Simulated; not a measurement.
## Relaxation: Cu₃SbS₄

The input file (plane waves):

```yaml
crystal:
  lattice:
    - [-2.69723612, 2.69723612, 5.38501632]
    - [2.69723612, -2.69723612, 5.38501632]
    - [2.69723612, 2.69723612, -5.38501632]
  atoms:
    - { symbol: S, position: [0.61685, 0.61685, 0.49154] }
    - { symbol: S, position: [0.38315, 0.87469, 0.0] }
    - { symbol: S, position: [0.12531, 0.12531, 0.50846] }
    - { symbol: S, position: [0.87469, 0.38315, 0.0] }
    - { symbol: Sb, position: [0.0, 0.0, 0.0] }
    - { symbol: Cu, position: [0.25, 0.75, 0.5] }
    - { symbol: Cu, position: [0.75, 0.25, 0.5] }
    - { symbol: Cu, position: [0.5, 0.5, 0.0] }
  symmetry: { detect: false, time_reversal: true }
kpoints:
  mp_grid: { grid: [5, 5, 5], shift: [0, 0, 0] }
magnetization:
  spin_polarized: true
scf:
  occupations: { method: gaussian, width: 0.0821 }
  lower_state_search: "off"
hamiltonian:
  pseudopotentials: { kind: paw }
  xc: r2scan
basis:
  ecutwfc: 500
  fft_grid_basis: typed
relax:
  max_steps: 40
  cell: { p_target: 0.0 }
output:
  forces: true
  stress: true
  eigenvalues: true
  bader: true
  populations: true
  elf: true
  write_potential: true
  volumetric_format: npy
  dos:
    e_range: [-12, 8]
    de: 0.05
    projected: { site_lists: { Cu: [Cu], S: [S], Sb: [Sb] } }
checkpoint:
  read: saved_state
```

The command:

```bash
dft run input.yaml --threads 2 --pin off --max-ram 4096MiB --backend cpu --events-out ev --progress --plain --runs-dir out
```

Origin of the cell: a database entry, scaled a little.

The saved state is a converged single point of the same cell.

The program first moved the atoms by about 0.01 Å at random, to leave a saddle point that the symmetry would hold.

Steps («new basis» is an SCF on plane waves selected anew at the same cell):

```json
{"step": "1", "ΔF (meV/atom)": "0.0", "max force component (eV/Å)": "0.388", "P (GPa)": "-0.28", "volume (Å³)": "156.71", "SCF iterations": "9", "step was": "accepted"}
{"step": "2", "ΔF (meV/atom)": "-6.4", "max force component (eV/Å)": "0.151", "P (GPa)": "-0.64", "volume (Å³)": "156.59", "SCF iterations": "8", "step was": "accepted"}
{"step": "3", "ΔF (meV/atom)": "-8.1", "max force component (eV/Å)": "0.026", "P (GPa)": "0.23", "volume (Å³)": "154.49", "SCF iterations": "10", "step was": "accepted"}
{"step": "4", "ΔF (meV/atom)": "-8.2", "max force component (eV/Å)": "0.005", "P (GPa)": "0.01", "volume (Å³)": "154.90", "SCF iterations": "8", "step was": "accepted"}
{"step": "5", "ΔF (meV/atom)": "-8.1", "max force component (eV/Å)": "0.005", "P (GPa)": "0.01", "volume (Å³)": "154.90", "SCF iterations": "7", "step was": "new basis"}
```

Step 1, with forces in eV/Å:

```xyz
8
Lattice="-2.697 2.697 5.385 2.697 -2.697 5.385 2.697 2.697 -5.385" Properties=species:S:1:pos:R:3:forces:R:3 pbc="T T T" step=1
S     1.327    1.316    3.994   -0.319   -0.183   -0.231
S     1.328   -1.317    6.778   -0.369    0.304    0.275
S     1.367    1.380   -1.385    0.388    0.314   -0.336
S    -1.325    1.332    6.781    0.365   -0.385    0.325
Sb    0.006    0.004    0.007   -0.139   -0.048   -0.096
Cu    2.696    0.010    2.691    0.017   -0.006   -0.001
Cu   -0.009    2.698    2.687    0.038    0.007    0.060
Cu   -0.007    0.007    5.385    0.020   -0.003    0.004
```

Step 2, with forces in eV/Å:

```xyz
8
Lattice="-2.696 2.696 5.389 2.695 -2.693 5.387 2.697 2.694 -5.387" Properties=species:S:1:pos:R:3:forces:R:3 pbc="T T T" step=2
S     1.305    1.303    3.981   -0.151   -0.074   -0.075
S     1.304   -1.296    6.799   -0.147    0.115    0.056
S     1.391    1.397   -1.404    0.142    0.113   -0.101
S    -1.302    1.311    6.802    0.119   -0.142    0.077
Sb    0.001    0.003    0.003   -0.017   -0.004   -0.006
Cu    2.694    0.011    2.696    0.016   -0.015   -0.002
Cu   -0.007    2.696    2.689    0.029    0.014    0.037
Cu   -0.005    0.008    5.387    0.010   -0.007    0.013
```

Step 3, with forces in eV/Å:

```xyz
8
Lattice="-2.682 2.684 5.368 2.682 -2.680 5.366 2.684 2.681 -5.366" Properties=species:S:1:pos:R:3:forces:R:3 pbc="T T T" step=3
S     1.281    1.288    3.959   -0.017   -0.006   -0.011
S     1.280   -1.275    6.780   -0.026    0.015    0.000
S     1.403    1.404   -1.408    0.008    0.022   -0.021
S    -1.281    1.289    6.783    0.012   -0.022    0.012
Sb    0.000    0.004    0.003   -0.009   -0.002   -0.008
Cu    2.680    0.009    2.687    0.009   -0.010    0.003
Cu   -0.005    2.685    2.681    0.016    0.007    0.017
Cu   -0.004    0.008    5.367    0.007   -0.004    0.008
```

Step 5, with forces in eV/Å:

```xyz
8
Lattice="-2.685 2.684 5.373 2.685 -2.685 5.374 2.684 2.685 -5.373" Properties=species:S:1:pos:R:3:forces:R:3 pbc="T T T" step=5
S     1.280    1.285    3.961   -0.005   -0.005   -0.002
S     1.280   -1.278    6.789   -0.002    0.004    0.003
S     1.402    1.408   -1.412    0.004    0.004   -0.003
S    -1.282    1.285    6.788    0.003   -0.004    0.002
Sb   -0.001    0.004    0.002    0.000    0.001    0.001
Cu    2.684    0.004    2.689    0.000    0.000   -0.002
Cu   -0.002    2.688    2.688    0.000    0.000    0.000
Cu   -0.001    0.004    5.375    0.000    0.000    0.001
```

```yaml
Free_energy_lowered_by: 8.1 meV/atom
Volume_change: -1.15 %
Final_pressure: 0.01 GPa
Relaxation_steps_listed: 5
```

Caveats: no moments, though an odd count or open d shells may carry them; no spin-orbit coupling, though heavy elements are present; spin is on but no moment was typed; the displaced walk ended near the symmetry of the start; the k mesh is coarse if the cell is a metal; the program displaced the start to leave a saddle point.

Time: 9.3 min on 2 threads of Intel(R) Xeon(R) Platinum 8259CL CPU @ 2.50GHz (Skylake/Cascade Lake), with other jobs on the host, peak memory 1.6 GiB, from a saved density.
